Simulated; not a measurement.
# AlIr (Pm-3m) in the unnamed code: convergence with wavefunction cutoff

Aim: find how far wavefunction cutoff must go before the results for AlIr settle, at r2SCAN. This setting moves, with any that are tied to it; all else stays.

Program: the unnamed code. These are calculated values, not measurements. Logs are shortened: lines on timing, memory, paths and dates and some standing lists are left out, and cuts for length are marked.

## (1) The structure

It takes space group Pm-3m (No. 221, cubic). Conventional cell: a = 2.995 Å, b = 2.995 Å, c = 2.995 Å, α = 90.00°, β = 90.00°, γ = 90.00°. Ir (site symmetry m-3m) is surrounded by 8 Al at 2.59 Å. Around Al (site symmetry m-3m) lie 8 Ir at 2.59 Å.

The cell comes from a database or a generator and needn't be the stable form of this composition.

## (2) With wavefunction cutoff 400 eV

Contents of input.yaml:

```yaml
crystal:
  lattice:
    - [2.99455485, 0.0, 0.0]
    - [0.0, 2.99455485, 0.0]
    - [0.0, 0.0, 2.99455485]
  atoms:
    - { symbol: Ir, position: [0.5, 0.5, 0.5] }
    - { symbol: Al, position: [0.0, 0.0, 0.0] }
hamiltonian:
  xc: r2scan
  pseudopotentials: { kind: paw, source: jth }
kpoints:
  mp_grid: { grid: [7, 7, 7] }
scf:
  occupations: { method: fermi_dirac, width: 0.05 }
output:
  forces: true
  stress: true
  eigenvalues: true
basis:
  ecutwfc: "400 eV"
```

Potentials or basis: JTH PAW.

On the command line:

```
$ dft run input.yaml --threads 2 --pin off --max-ram 5632MiB --backend cpu --events-out ev --progress --plain --runs-dir out
```

Run time: 0.33 s. Hardware: 2 threads of AMD EPYC 9R45 (Zen 5), shared host; peak memory 0.31 GiB.

What came out:

```yaml
Free_energy: -11715.6834 eV
Pressure: 0.4 GPa
Band_gap_on_the_k_mesh: none (metal or under the smearing width)
```

## (3) With wavefunction cutoff 500 eV

input.yaml: that of step 2 with these lines changed.

```diff
@@ -20,2 +20,2 @@
 basis:
-  ecutwfc: "400 eV"
+  ecutwfc: "500 eV"
```

Potentials or basis: JTH PAW.

On the command line:

```
$ dft run input.yaml --threads 2 --pin off --max-ram 5632MiB --backend cpu --events-out ev --progress --plain --runs-dir out
```

It took 0.39 s on 2 threads of AMD EPYC 9R45 (Zen 5), shared host; peak memory 0.34 GiB.

What came out:

```yaml
Free_energy: -11715.6945 eV
Pressure: 0.4 GPa
Band_gap_on_the_k_mesh: none (metal or under the smearing width)
```

## (4) With wavefunction cutoff 600 eV

input.yaml: that of step 3 with these lines changed.

```diff
@@ -20,2 +20,2 @@
 basis:
-  ecutwfc: "500 eV"
+  ecutwfc: "600 eV"
```

On the command line:

```
$ dft run input.yaml --threads 2 --pin off --max-ram 5632MiB --backend cpu --events-out ev --progress --plain --runs-dir out
```

It took 0.46 s on 2 threads of AMD EPYC 9R45 (Zen 5), shared host; peak memory 0.35 GiB.

Results:

- Free energy: -11715.6990 eV
- Pressure: 0.3 GPa
- Band gap on the k mesh: none (metal or under the smearing width)

## (5) With wavefunction cutoff 700 eV

input.yaml: that of step 4 with these lines changed.

```diff
@@ -20,2 +20,2 @@
 basis:
-  ecutwfc: "600 eV"
+  ecutwfc: "700 eV"
```

On the command line:

```
$ dft run input.yaml --threads 2 --pin off --max-ram 5632MiB --backend cpu --events-out ev --progress --plain --runs-dir out
```

Wall time 0.56 s (2 threads of AMD EPYC 9R45 (Zen 5), shared host); peak memory 0.37 GiB.

What came out:

```
Free energy            : -11715.7004 eV
Pressure               : 0.3 GPa
Band gap on the k mesh : none (metal or under the smearing width)
```

## (6) With wavefunction cutoff 850 eV

input.yaml: that of step 5 with these lines changed.

```diff
@@ -20,2 +20,2 @@
 basis:
-  ecutwfc: "700 eV"
+  ecutwfc: "850 eV"
```

Potentials or basis: JTH PAW.

On the command line:

```
$ dft run input.yaml --threads 2 --pin off --max-ram 5632MiB --backend cpu --events-out ev --progress --plain --runs-dir out
```

Run time: 0.66 s. Hardware: 2 threads of AMD EPYC 9R45 (Zen 5), shared host; peak memory 0.42 GiB.

Results (log left out):

```
Free energy            : -11715.7010 eV
Pressure               : 0.3 GPa
Band gap on the k mesh : none (metal or under the smearing width)
```

## (7) With wavefunction cutoff 1000 eV

input.yaml: that of step 6 with these lines changed.

```diff
@@ -20,2 +20,2 @@
 basis:
-  ecutwfc: "850 eV"
+  ecutwfc: "1000 eV"
```

On the command line:

```
$ dft run input.yaml --threads 2 --pin off --max-ram 5632MiB --backend cpu --events-out ev --progress --plain --runs-dir out
```

Run time: 0.85 s. Hardware: 2 threads of AMD EPYC 9R45 (Zen 5), shared host; peak memory 0.46 GiB.

It converged, with:

```yaml
Free_energy: -11715.7015 eV
Pressure: 0.3 GPa
Band_gap_on_the_k_mesh: none (metal or under the smearing width)
```

## (8) With wavefunction cutoff 1200 eV

input.yaml: that of step 7 with these lines changed.

```diff
@@ -20,2 +20,2 @@
 basis:
-  ecutwfc: "1000 eV"
+  ecutwfc: "1200 eV"
```

On the command line:

```
$ dft run input.yaml --threads 2 --pin off --max-ram 5632MiB --backend cpu --events-out ev --progress --plain --runs-dir out
```

Wall time 1.1 s (2 threads of AMD EPYC 9R45 (Zen 5), shared host); peak memory 0.53 GiB.

It converged, with:

* Free energy: -11715.7019 eV
* Pressure: 0.3 GPa
* Band gap on the k mesh: none (metal or under the smearing width)

## (9) With wavefunction cutoff 1400 eV

input.yaml: that of step 8 with these lines changed.

```diff
@@ -20,2 +20,2 @@
 basis:
-  ecutwfc: "1200 eV"
+  ecutwfc: "1400 eV"
```

Potentials or basis: JTH PAW.

On the command line:

```
$ dft run input.yaml --threads 2 --pin off --max-ram 5632MiB --backend cpu --events-out ev --progress --plain --runs-dir out
```

Wall time 1.5 s (2 threads of AMD EPYC 9R45 (Zen 5), shared host); peak memory 0.62 GiB.

It converged, with:

```
Free energy            : -11715.7022 eV
Pressure               : 0.3 GPa
Band gap on the k mesh : none (metal or under the smearing width)
```

## (10) With wavefunction cutoff 1700 eV

input.yaml: that of step 9 with these lines changed.

```diff
@@ -20,2 +20,2 @@
 basis:
-  ecutwfc: "1400 eV"
+  ecutwfc: "1700 eV"
```

Potentials or basis: JTH PAW.

On the command line:

```
$ dft run input.yaml --threads 2 --pin off --max-ram 5632MiB --backend cpu --events-out ev --progress --plain --runs-dir out
```

Output:

```text
Warning: the checks of this Ir dataset prove no rule for summing its radial tables, as where they were carried onto another mesh than they were made on, and Gregory's rule is taken, under which a leading mesh point left out moves its sums only by what lay on the interval it spanned. That does not make them correct, and they differ from Quantum ESPRESSO's on this file; a re-export a fraction of a mesh step off can move them. hamiltonian.pseudopotentials.radial_quadrature: simpson_from_first_knot sums it by `pw.x`'s rule; on a PAW file no value gives `pw.x`'s numbers. What more to know: hamiltonian.pseudopotentials.radial_quadrature, in the input reference
Warning: the checks of this Al dataset prove no rule for summing its radial tables, as where they were carried onto another mesh than they were made on, and Gregory's rule is taken, under which a leading mesh point left out moves its sums only by what lay on the interval it spanned. That does not make them correct, and they differ from Quantum ESPRESSO's on this file; a re-export a fraction of a mesh step off can move them. hamiltonian.pseudopotentials.radial_quadrature: simpson_from_first_knot sums it by `pw.x`'s rule; on a PAW file no value gives `pw.x`'s numbers. What more to know: hamiltonian.pseudopotentials.radial_quadrature, in the input reference
Warning: RAYON_NUM_THREADS=2 ignored (pool sized by the plan → 2); use --threads N
Engine: dft, x86_64-unknown-linux-gnu
Pseudopotentials: kind: paw
Pseudopotential: Ir, paw, valence charge 15, recommended cutoff 720 eV (normal), Ir.paw
Pseudopotential: Al, paw, valence charge 3, recommended cutoff 570 eV (normal), Al.paw
Functional definition: r2SCAN
  parameter k0 = 0.174
  parameter k1 = 0.065
  parameter a1 = 4.9479
  exchange = r2scan_x(k0 = k0, k1 = k1, a1 = a1)
  correlation = r2scan_c
Crystal: 2 atoms, lattice volume = 26.853 Å³
Basis set: ecut = 1700 eV, 4337 PW (Γ), exchange–correlation on 180×180×180 points (64 copies of the dense FFT grid, shifted against one another)
Bands: 13, of which v1, the nominal top of the filled ones, is band 9 counted from 1 (8 counted from 0)
Symmetry: 48 space group operations
Space group: Pm-3m (ITA 221), of the structure as read, at distance tolerance 3.0e-5 Å
k-points: 20 of 343
Non-local potential: Ir, projectors of the file, l = 0: 2, l = 1: 2, l = 2: 2
Non-local potential: Al, projectors of the file, l = 0: 2, l = 1: 2
PAW form: soft (Blöchl's): semilocal exchange-correlation on the pseudo side does not see the compensation charge
PAW frozen core: Ir, regenerated for the run's functional (the file was generated under x = pbe(κ = 0.804, μ = 0.2195149727645171), c = pbe(β = 0.06672455060314922))
PAW frozen core: Al, regenerated for the run's functional (the file was generated under x = pbe(κ = 0.804, μ = 0.2195149727645171), c = pbe(β = 0.06672455060314922))
[... 13 lines left out ...]
SCF 1 converged in 7 iterations: F = -11715.702864 eV  dr2 = 2.38e-9
SCF converged after 7 iterations
Free energy (F): -11715.702864 eV
Harris-Foulkes:  -11715.702864 eV  (|F-HF|=1.00e-9)
Internal energy: -11715.699347 eV  (E = F + TS)
E sigma→0 (E₀):  -11715.701105 eV
Entropy (-TS):   -0.003517 eV (-1.759 meV/atom)
Fermi energy:    18.611694 eV
--- Per-component energies (eV) ---
  E_band       = -33.387195
  E_kinetic    = 291.422600
  E_local      = -1163.869955  (includes V_loc(G=0)·N_el)
  E_nonlocal   = 452.240602
  E_hartree    = 396.315018
  E_xc         = -121.510227
  E_vxc        = -164.147099  (∫ρ·V_xc dr)
  E_paw        = -9800.766733  (= ΣΔE_a)
  E_vpaw       = -252.744130  (= ΣTr[D̂ρ^β])
  E_aug_tail   = 0.000024  (compensation charges beyond the density's cutoff)
  E_vtau       = 11.079148  (kinetic-family band-sum trace: ∫τ·v_τ [+ j·A + Jᵃ·Aᵃ] dr)
  E_ewald      = -1769.813240
  E_core_change = 0.282563  (= ΣΔE_core)
  E_smearing   = -0.003517  (= −TS)
  E_closure    = 0.000000  (closes the sum)
  Σ components = -11715.702864   (vs F -11715.702864, Δ=0.00e0)
--- Forces (eV/Å), atoms counted from 1 ---
  atom   1  Ir     0.00000000    -0.00000000     0.00000000
  atom   2  Al    -0.00000000     0.00000000    -0.00000000
  max |Σ_I F_I| component: 8.84e-30 eV/Å
--- Stress (GPa, compression-positive) ---
        0.282733      -0.000000      -0.000000
       -0.000000       0.282733       0.000000
        0.000000       0.000000       0.282733
  P = ⅓ Tr σ = 0.2827 GPa (2.827 kbar)
--- Band table (eV; the first three rows and the last of 20) ---
  k-point 0: bands = ["-32.5712", "-32.5712", "-32.5712", "5.6199", "12.4626", "12.4626", "16.5803", "16.5803", "16.5803", "23.0910", "23.0910", "23.0910", "26.7596"]
  k-point 1: bands = ["-32.6043", "-32.5685", "-32.5685", "6.0517", "12.6005", "12.6041", "16.0833", "16.0833", "16.6324", "21.4083", "23.9111", "23.9111", "26.7752"]
  k-point 2: bands = ["-32.6780", "-32.5623", "-32.5623", "7.2577", "12.5270", "12.9491", "15.2093", "15.2093", "16.7524", "19.3851", "25.7358", "25.7358", "26.1183"]
  k-point 19: bands = ["-32.7009", "-32.7003", "-32.7003", "11.2134", "11.5559", "11.5559", "17.5930", "17.5930", "18.7137", "20.6605", "21.4013", "21.4013", "25.7753"]
```

It took 1.7 s on 2 threads of AMD EPYC 9R45 (Zen 5), shared host; peak memory 0.76 GiB.

Results:

```yaml
Free_energy: -11715.7029 eV
Pressure: 0.3 GPa
Band_gap_on_the_k_mesh: none (metal or under the smearing width)
```

## (11) Result

| wavefunction cutoff | energy less the tightest run, at zero smearing (meV/atom) | pressure (GPa) | SCF cycles | CPU time (s) | peak memory (GiB) |
| --- | --- | --- | --- | --- | --- |
| 400 eV | 9.73 | 0.44 | 7 | 0.56 | 0.31 |
| 500 eV | 4.17 | 0.36 | 7 | 0.68 | 0.34 |
| 600 eV | 1.94 | 0.33 | 7 | 0.82 | 0.35 |
| 700 eV | 1.24 | 0.32 | 7 | 1 | 0.37 |
| 850 eV | 0.91 | 0.31 | 7 | 1.2 | 0.42 |
| 1000 eV | 0.67 | 0.30 | 7 | 1.6 | 0.46 |
| 1200 eV | 0.49 | 0.30 | 7 | 2 | 0.53 |
| 1400 eV | 0.32 | 0.29 | 7 | 2.9 | 0.62 |
| 1700 eV | 0.00 | 0.28 | 7 | 3.2 | 0.76 |

Against the tightest run, the energy stays within 1 meV/atom from 850 eV on; the pressure stays within 0.1 GPa from 500 eV on. The tightest run that finished is the yardstick and may itself not be fully converged.
